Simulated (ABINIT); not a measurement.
# CuO (Tenorite) (Cc) in ABINIT: reference runs

Aim: a first look at CuO (Tenorite) with PBE, on the cell as given and on a disturbed one.

All numbers are computed with ABINIT 10.8.3 (patched build); they aren't measurements. Logs are shortened: lines on timing, memory, paths and dates and some standing lists are left out, and cuts for length are marked. The log counts tension as positive stress, the text compression.

### 1 The crystal as given

The structure is monoclinic, space group Cc (No. 9). Conventional cell: a = 4.689 Å, b = 3.427 Å, c = 5.132 Å, α = 90.00°, β = 99.65°, γ = 90.00°. Cu (site symmetry 1) is surrounded by 4 O at 1.91 to 2.02 Å. O (site symmetry 1) has 4 Cu at 1.91 to 2.02 Å as nearest neighbours.

### 2 Single point, PBE

File run.abi:

```
# Pseudopotentials
pp_dirpath "./"
pseudos "Cu.GGA_PBE-JTH.xml, O.GGA_PBE-JTH.xml"

# Structure
structure "poscar:POSCAR"
natom 4
chkprim 0
chksymtnons 0
tolsym 1.0e-6

# Plane-wave basis
ecut 26.0
pawecutdg 48.0
pawxcdev 0

# k points
kptopt 1
ngkpt 10 10 5
nshiftk 1
shiftk 0.0 0.0 0.0

# Exchange and correlation
ixc 11

# Bands and occupations
nband 30
occopt 3
tsmear 0.00183747

# SCF cycle
nstep 100
tolvrs 1.0e-9

# Output
iomode 3
prtwf 0
prteig 0
prtebands 0
enunit 1
prtden 1
prtvha 1
prtvclmb 1
prtpot 1
```

File POSCAR:

```
CuO
1.0
    2.3446500000     -1.7134000000      0.0000000000
    2.3446500000      1.7134000000      0.0000000000
   -0.8605543552      0.0000000000      5.0594363927
Cu O
2 2
Direct
    0.4968000000      0.0032000000      0.5000000000  Cu
    0.0032000000      0.4968000000      0.0000000000  Cu
    0.4056000000      0.5714000000      0.7537000000  O
    0.5714000000      0.4056000000      0.2537000000  O
```

Potentials or basis: JTH PAW PBE v2.0.

Command:

```bash
> mpirun --bind-to none -np 4 abinit run.abi > log 2>&1
```

run.abo:

```text
.Version 10.8.3 of ABINIT
 Symmetries : space group Cc (#  9); Bravais mC (1-face-center monocl.)
================================================================================
 Values of the parameters that define the memory need of the present run
     intxc =       0    ionmov =       0      iscf =      17    lmnmax =      18
     lnmax =       6     mgfft =      48  mpssoang =       3    mqgrid =    3001
     natom =       4  nloc_mem =       2    nspden =       1   nspinor =       1
    nsppol =       1      nsym =       2    n1xccc =       1    ntypat =       2
    occopt =       3   xclevel =       2
       mpw =        1751          nfft =       34992          nkpt =         141
Pmy_natom=         1
 PAW method is used; the additional fine FFT grid is defined by:
   mgfftf=        64    nfftf =     82944
================================================================================
================================================================================

--------------------------------------------------------------------------------
------------- Echo of variables that govern the present computation ------------
--------------------------------------------------------------------------------
 -outvars: echo values of preprocessed input variables --------
            acell      1.0000000000E+00  1.0000000000E+00  1.0000000000E+00 Bohr
              amu      6.35460000E+01  1.59994000E+01
          chkprim           0
      chksymtnons           0
             ecut      2.60000000E+01 Hartree
           enunit           1
                       outvar_i_n : Printing only first  50 k-points.
              ixc          11
                       outvar_i_n : Printing only first  50 k-points.
         kptrlatt       10    0    0      0   10    0      0    0    5
          kptrlen      4.84913173E+01
            natom           4
            nband          30
            ngfft          27      27      48
          ngfftdg          36      36      64
             nkpt         141
            nstep         100
             nsym           2
           ntypat           2
                       prtocc : prtvol=0, do not print more k-points.
           occopt           3
        pawecutdg      4.80000000E+01 Hartree
         pawxcdev           0
        prtebands           0
           prteig           0
           prtpot           1
         prtvclmb           1
           prtvha           1
            prtwf           0
            rprim      4.4307463611E+00 -3.2378567441E+00  0.0000000000E+00
                       4.4307463611E+00  3.2378567441E+00  0.0000000000E+00
                      -1.6262120478E+00  0.0000000000E+00  9.5609491337E+00
          spgroup           9
           tolsym      1.00000000E-06
           tolvrs      1.00000000E-09
           tsmear      1.83747000E-03 Hartree
            typat      1  1  2  2
           useylm           1
                       outvars : Printing only first  50 k-points.
           xangst      7.4204782240E-01 -8.4573424000E-01  2.5297181963E+00
                       1.1723250000E+00  8.4573424000E-01  0.0000000000E+00
                       1.6421232325E+00  2.8408172000E-01  3.8132972092E+00
                       2.0724004101E+00 -2.8408172000E-01  1.2835790128E+00
            xcart      1.4022671567E+00 -1.5982060889E+00  4.7804745668E+00
                       2.2153731806E+00  1.5982060889E+00  0.0000000000E+00
                       3.1031631744E+00  5.3683664818E-01  7.2060873620E+00
                       3.9162691983E+00 -5.3683664818E-01  2.4256127952E+00
             xred      4.9680000000E-01  3.2000000000E-03  5.0000000000E-01
                       3.2000000000E-03  4.9680000000E-01  0.0000000000E+00
                       4.0560000000E-01  5.7140000000E-01  7.5370000000E-01
                       5.7140000000E-01  4.0560000000E-01  2.5370000000E-01
            znucl       29.00000    8.00000

================================================================================

 chkinp: Checking input parameters for consistency.

================================================================================
== DATASET  1 ==================================================================

--- !DatasetInfo
iteration_state: {dtset: 1, }
dimensions: {natom: 4, nkpt: 141, mband: 30, nsppol: 1, nspinor: 1, nspden: 1, mpw: 1751, }
cutoff_energies: {ecut:  26.0, pawecutdg:  48.0, }
electrons: {nelect:   5.00000000E+01, charge:   0.00000000E+00, occopt:   3.00000000E+00, tsmear:   1.83747000E-03, }
meta: {optdriver: 0, ionmov: 0, optcell: 0, iscf: 17, paral_kgb: 0, }
...

 Exchange-correlation functional for the present dataset will be:
  GGA: Perdew-Burke-Ernzerhof functional - ixc=11
  J.P.Perdew, K.Burke, M.Ernzerhof, PRL 77, 3865 (1996)

 Real(R)+Recip(G) space primitive vectors, cartesian coordinates (Bohr,Bohr^-1):
 R(1)=  4.4307464 -3.2378567  0.0000000  G(1)=  0.1128478 -0.1544231  0.0191942
 R(2)=  4.4307464  3.2378567  0.0000000  G(2)=  0.1128478  0.1544231  0.0191942
 R(3)= -1.6262120  0.0000000  9.5609491  G(3)=  0.0000000  0.0000000  0.1045921
 Unit cell volume ucvol=  2.7432509E+02 bohr^3
 Angles (23,13,12)=  9.77808191E+01  9.77808191E+01  7.23164321E+01 degrees

 Coarse grid specifications (used for wave-functions):

 getcut: wavevector=  0.0000  0.0000  0.0000  ngfft=  27  27  48
         ecut(hartree)=     26.000   => boxcut(ratio)=   2.06414

 Fine grid specifications (used for densities):

 getcut: wavevector=  0.0000  0.0000  0.0000  ngfft=  36  36  64
         ecut(hartree)=     48.000   => boxcut(ratio)=   2.10424

--- Pseudopotential description ------------------------------------------------
- pspini: atom type   1  psp file is ./Cu.GGA_PBE-JTH.xml
[... 50 lines left out ...]
  sigma(1 1)= -1.80750483E-04  sigma(3 2)=  0.00000000E+00
  sigma(2 2)= -2.16737443E-04  sigma(3 1)=  6.04100945E-05
  sigma(3 3)= -1.63007504E-04  sigma(2 1)=  0.00000000E+00

--- !ResultsGS
iteration_state: {dtset: 1, }
comment   : Summary of ground state results
lattice_vectors:
- [  4.4307464,  -3.2378567,   0.0000000, ]
- [  4.4307464,   3.2378567,   0.0000000, ]
- [ -1.6262120,   0.0000000,   9.5609491, ]
lattice_lengths: [   5.48773,    5.48773,    9.69826, ]
lattice_angles: [ 97.781,  97.781,  72.316, ] # degrees, (23, 13, 12)
lattice_volume:   2.7432509E+02
convergence: {deltae:  2.899E-12, res2:  2.407E-11, residm:  1.100E-04, diffor: null, }
etotal    :  -4.28147183E+02
entropy   :   0.00000000E+00
fermie    :   2.08292819E-01
cartesian_stress_tensor: # hartree/bohr^3
- [ -1.80750483E-04,   0.00000000E+00,   6.04100945E-05, ]
- [  0.00000000E+00,  -2.16737443E-04,   0.00000000E+00, ]
- [  6.04100945E-05,   0.00000000E+00,  -1.63007504E-04, ]
pressure_GPa:   5.4968E+00
xred      :
- [  4.9680E-01,   3.2000E-03,   5.0000E-01, Cu]
- [  3.2000E-03,   4.9680E-01,   0.0000E+00, Cu]
- [  4.0560E-01,   5.7140E-01,   7.5370E-01,  O]
- [  5.7140E-01,   4.0560E-01,   2.5370E-01,  O]
cartesian_forces: # hartree/bohr
- [ -1.24219778E-02,  -6.94400172E-03,   4.81561050E-03, ]
- [ -1.24219778E-02,   6.94400172E-03,   4.81561050E-03, ]
- [  1.24219778E-02,  -5.81903191E-03,  -4.81561050E-03, ]
- [  1.24219778E-02,   5.81903191E-03,  -4.81561050E-03, ]
force_length_stats: {min:   1.45381144E-02, max:   1.50238077E-02, mean:   1.47809610E-02, }
...

 Integrated electronic density in atomic spheres:
 ------------------------------------------------
 Atom  Sphere_radius  Integrated_density
    1        2.00090         17.30976795
    2        2.00090         17.30976795
    3        1.41465          4.52165025
    4        1.41465          4.52165025

================================================================================

 ----iterations are completed or convergence reached----

 Mean square residual over all n,k,spin=   48.571E-09; max=  10.999E-05
 reduced coordinates (array xred) for    4 atoms
       0.496800000000      0.003200000000      0.500000000000
       0.003200000000      0.496800000000      0.000000000000
       0.405600000000      0.571400000000      0.753700000000
       0.571400000000      0.405600000000      0.253700000000
 rms dE/dt=  6.1392E-02; max dE/dt=  7.7543E-02; dE/dt below (all hartree)
    1       0.032575564575      0.077542930203     -0.066219603595
    2       0.077542930203      0.032575564575     -0.066219603595
    3      -0.073859210278     -0.036176826843      0.066265550357
    4      -0.036176826843     -0.073859210278      0.066265550357

 cartesian coordinates (angstrom) at end:
    1      0.74204782240000    -0.84573424000000     2.52971819635000
    2      1.17232500000000     0.84573424000000     0.00000000000000
    3      1.64212323248576     0.28408172000000     3.81329720917799
    4      2.07240041008576    -0.28408172000000     1.28357901282799

 cartesian forces (hartree/bohr) at end:
    1     -0.01242197780891    -0.00694400172425     0.00481561049663
    2     -0.01242197780891     0.00694400172425     0.00481561049663
    3      0.01242197780891    -0.00581903191100    -0.00481561049663
    4      0.01242197780891     0.00581903191100    -0.00481561049663
 frms,max,avg= 8.5349435E-03 1.2421978E-02  -4.653E-06  0.000E+00 -3.194E-06 h/b

 cartesian forces (eV/Angstrom) at end:
    1     -0.63876378151252    -0.35707492546207     0.24762864806547
    2     -0.63876378151252     0.35707492546207     0.24762864806547
    3      0.63876378151252    -0.29922665177720    -0.24762864806547
    4      0.63876378151252     0.29922665177720    -0.24762864806547
 frms,max,avg= 4.3888444E-01 6.3876378E-01  -2.392E-04  0.000E+00 -1.643E-04 e/A
 length scales=  1.000000000000  1.000000000000  1.000000000000 bohr
              =  0.529177210544  0.529177210544  0.529177210544 angstroms
 Fermi (or HOMO) energy (eV) =   5.66794   Average Vxc (eV)= -11.43657
 Eigenvalues (   eV  ) for nkpt= 141  k points:
 kpt#   1, nband= 30, wtk=  0.00200, kpt=  0.0000  0.0000  0.0000 (reduced coord)
-106.94271 -106.94204  -64.47152  -64.47128  -64.44483  -64.43585  -64.03162  -64.03113
 -14.28947  -12.97598   -2.49784    0.11116    0.47069    2.27824    2.35470    2.42341
   2.62248    2.90003    2.97922    3.15057    3.35539    3.46123    3.54266    4.02193
   5.88008    6.58622    7.34234   11.65942   13.78192   18.96057
 prteigrs : prtvol=0 or 1, do not print more k-points.

--- !EnergyTerms
iteration_state     : {dtset: 1, }
comment             : Components of total free energy in Hartree
kinetic             :  3.68932184011973E+01
hartree             :  1.04339911163151E+02
xc                  : -1.13047470977691E+01
Ewald energy        : -2.48309193486708E+02
psp_core            :  1.52386630824103E+01
local_psp           : -2.62950812088948E+02
PAW spherical_terms : -6.20535180483550E+01
internal            : -4.28146478075021E+02
'-kT*entropy'       : -7.03458021713612E-04
total_energy        : -4.28147181533043E+02
total_energy_eV     : -1.16504783268238E+04
...

--- !EnergyTermsDC
iteration_state     : {dtset: 1, }
comment             : '"Double-counting" decomposition of free energy'
band_energy         : -4.34892720455222E+01
Ewald energy        : -2.48309193486708E+02
psp_core            :  1.52386630824103E+01
xc_dc               : -1.01003979463901E+02
PAW spherical_terms : -5.05826977768329E+01
internal            : -4.28146479690554E+02
'-kT*entropy'       : -7.03458021713612E-04
total_energy_dc     : -4.28147183148575E+02
total_energy_dc_eV  : -1.16504783707846E+04
...

--- !EnergyTermsWithPAWCore
iteration_state     : {dtset: 1, }
comment             : 'Components of total free energy, including PAW core contributions'
Total energy        : -3.46041777550840E+03
Total energy DC     : -3.46041777712394E+03
Total energy (eV)   : -9.41627646618176E+04
Total energy DC (eV): -9.41627647057784E+04
...

 Cartesian components of stress tensor (hartree/bohr^3)
  sigma(1 1)= -1.80750483E-04  sigma(3 2)=  0.00000000E+00
  sigma(2 2)= -2.16737443E-04  sigma(3 1)=  6.04100945E-05
  sigma(3 3)= -1.63007504E-04  sigma(2 1)=  0.00000000E+00

-Cartesian components of stress tensor (GPa)         [Pressure=  5.4968E+00 GPa]
- sigma(1 1)= -5.31786281E+00  sigma(3 2)=  0.00000000E+00
- sigma(2 2)= -6.37663571E+00  sigma(3 1)=  1.77732634E+00
- sigma(3 3)= -4.79584634E+00  sigma(2 1)=  0.00000000E+00

== END DATASET(S) ==============================================================
================================================================================

 -outvars: echo values of variables after computation  --------
            acell      1.0000000000E+00  1.0000000000E+00  1.0000000000E+00 Bohr
           etotal     -4.2814718315E+02
            fcart     -1.2421977809E-02 -6.9440017242E-03  4.8156104966E-03
                      -1.2421977809E-02  6.9440017242E-03  4.8156104966E-03
                       1.2421977809E-02 -5.8190319110E-03 -4.8156104966E-03
                       1.2421977809E-02  5.8190319110E-03 -4.8156104966E-03
            rprim      4.4307463611E+00 -3.2378567441E+00  0.0000000000E+00
                       4.4307463611E+00  3.2378567441E+00  0.0000000000E+00
                      -1.6262120478E+00  0.0000000000E+00  9.5609491337E+00
           strten     -1.8075048296E-04 -2.1673744258E-04 -1.6300750383E-04
                       0.0000000000E+00  6.0410094511E-05  0.0000000000E+00
           xangst      7.4204782240E-01 -8.4573424000E-01  2.5297181963E+00
                       1.1723250000E+00  8.4573424000E-01  0.0000000000E+00
                       1.6421232325E+00  2.8408172000E-01  3.8132972092E+00
                       2.0724004101E+00 -2.8408172000E-01  1.2835790128E+00
             xred      4.9680000000E-01  3.2000000000E-03  5.0000000000E-01
                       3.2000000000E-03  4.9680000000E-01  0.0000000000E+00
                       4.0560000000E-01  5.7140000000E-01  7.5370000000E-01
                       5.7140000000E-01  4.0560000000E-01  2.5370000000E-01
 Calculation completed.
```

Run time: 85 s. Hardware: 4 MPI ranks of Arm Neoverse V2, shared host; peak memory 0.56 GiB.

Results:

```
Free energy                                           : -11650.4784 eV
Pressure                                              : 5.5 GPa
Largest force                                         : 0.773 eV/Å
Band gap on the k mesh                                : none (metal or under the smearing width)
Valence electrons inside the program's atomic spheres : Cu 17.31; O 4.52
```

Forces on the atoms (eV/Å):
```
Cu  -0.639 -0.357  0.248
Cu  -0.639  0.357  0.248
O    0.639 -0.299 -0.248
O    0.639  0.299 -0.248
```

Caveat: the run has no spin polarisation; semilocal functionals often make such compounds metallic where correlation or magnetic order opens a gap, which also shifts bond lengths. With open d or f shells a metallic result of PBE can be an artefact of self-interaction; +U or a hybrid may open a gap.

### 3 Single point, PBE (atoms moved at random, drawn with an rms of 0.05 Å)

Edit run.abi of step 2 so:

```diff
@@ -5,4 +5,16 @@
 # Structure
-structure "poscar:POSCAR"
+acell 3*1.0 Angstrom
+rprim
+     2.3446500000    -1.7134000000     0.0000000000
+     2.3446500000     1.7134000000     0.0000000000
+    -0.8605543552     0.0000000000     5.0594363927
+ntypat 2
+znucl 29 8
 natom 4
+typat 1 1 2 2
+xred
+     0.5057020000    -0.0099960000     0.4952360000
+     0.0115430000     0.5010150000    -0.0027230000
+     0.4001180000     0.5775250000     0.7609880000
+     0.5763470000     0.4140770000     0.2581400000
 chkprim 0
@@ -28,3 +40,3 @@
 occopt 3
-tsmear 0.00183747
+tsmear 0.05 eV
 
@@ -37,2 +49,3 @@
 prtwf 0
+prtden 0
 prteig 0
@@ -40,5 +53 @@
 enunit 1
-prtden 1
-prtvha 1
-prtvclmb 1
-prtpot 1
```

Potentials or basis: JTH PAW PBE v2.0.

Command:

```bash
> mpirun --bind-to none -np 4 abinit run.abi > log 2>&1
```

run.abo:

```text
.Version 10.8.3 of ABINIT
 Symmetries : space group P1 (#  1); Bravais aP (primitive triclinic)
================================================================================
 Values of the parameters that define the memory need of the present run
     intxc =       0    ionmov =       0      iscf =      17    lmnmax =      18
     lnmax =       6     mgfft =      48  mpssoang =       3    mqgrid =    3001
     natom =       4  nloc_mem =       2    nspden =       1   nspinor =       1
    nsppol =       1      nsym =       1    n1xccc =       1    ntypat =       2
    occopt =       3   xclevel =       2
       mpw =        1751          nfft =       34992          nkpt =         252
Pmy_natom=         1
 PAW method is used; the additional fine FFT grid is defined by:
   mgfftf=        64    nfftf =     82944
================================================================================
================================================================================

[... 285 lines left out ...]

 -outvars: echo values of variables after computation  --------
            acell      1.8897261259E+00  1.8897261259E+00  1.8897261259E+00 Bohr
           etotal     -4.2814426749E+02
            fcart     -4.1721789416E-03  4.5139457614E-03  1.7318650804E-02
                      -2.2210386685E-02  1.0333098700E-02  1.6084878993E-02
                       1.8016717621E-02 -1.4628408054E-02 -2.0837325116E-02
                       8.3658480060E-03 -2.1863640743E-04 -1.2566204681E-02
            rprim      2.3446500000E+00 -1.7134000000E+00  0.0000000000E+00
                       2.3446500000E+00  1.7134000000E+00  0.0000000000E+00
                      -8.6055435520E-01  0.0000000000E+00  5.0594363927E+00
           strten     -2.3332340129E-04 -2.2291810239E-04 -1.9259797071E-04
                      -2.6151652177E-05  9.6459511582E-05  6.7505083570E-07
           xangst      7.3607957625E-01 -8.8359695320E-01  2.5056150414E+00
                       1.2041124042E+00  8.3866132480E-01 -1.3776845297E-02
                       1.6373591223E+00  3.0396915380E-01  3.8501703816E+00
                       2.1000541303E+00 -2.7803341800E-01  1.3060429104E+00
             xred      5.0570200000E-01 -9.9960000000E-03  4.9523600000E-01
                       1.1543000000E-02  5.0101500000E-01 -2.7230000000E-03
                       4.0011800000E-01  5.7752500000E-01  7.6098800000E-01
                       5.7634700000E-01  4.1407700000E-01  2.5814000000E-01
 Calculation completed.
```

Run time: 2.5 min. Hardware: 4 MPI ranks of Arm Neoverse V2, shared host; peak memory 0.68 GiB.

What came out:

* Free energy: -11650.3990 eV
* Pressure: 6.4 GPa
* Largest force: 1.604 eV/Å
* Band gap on the k mesh: none (metal or under the smearing width)
* Valence electrons inside the program's atomic spheres: Cu 17.31, 17.32; O 4.51

Forces in eV/Å, atoms in the order of the input:
```
Cu  -0.215  0.232  0.891
Cu  -1.142  0.531  0.827
O    0.926 -0.752 -1.071
O    0.430 -0.011 -0.646
```

Levels at points of the mesh, in eV from the Fermi level:
```
           k point  band 23  band 24  band 25  band 26  band 27  band 28
(0.00, 0.00, 0.00)    -2.06    -1.63     0.21     0.92     1.68     6.00
(0.50, 0.00, 0.00)    -1.48    -1.38     0.00     0.27     4.90     6.28
(0.00, 0.50, 0.00)    -1.48    -1.35    -0.11     0.36     4.86     6.27
(0.50, 0.50, 0.00)    -1.67    -1.21    -0.65     1.02     3.36     6.94
```

Caveat: the run has no spin polarisation; semilocal functionals often make such compounds metallic where correlation or magnetic order opens a gap, which also shifts bond lengths.
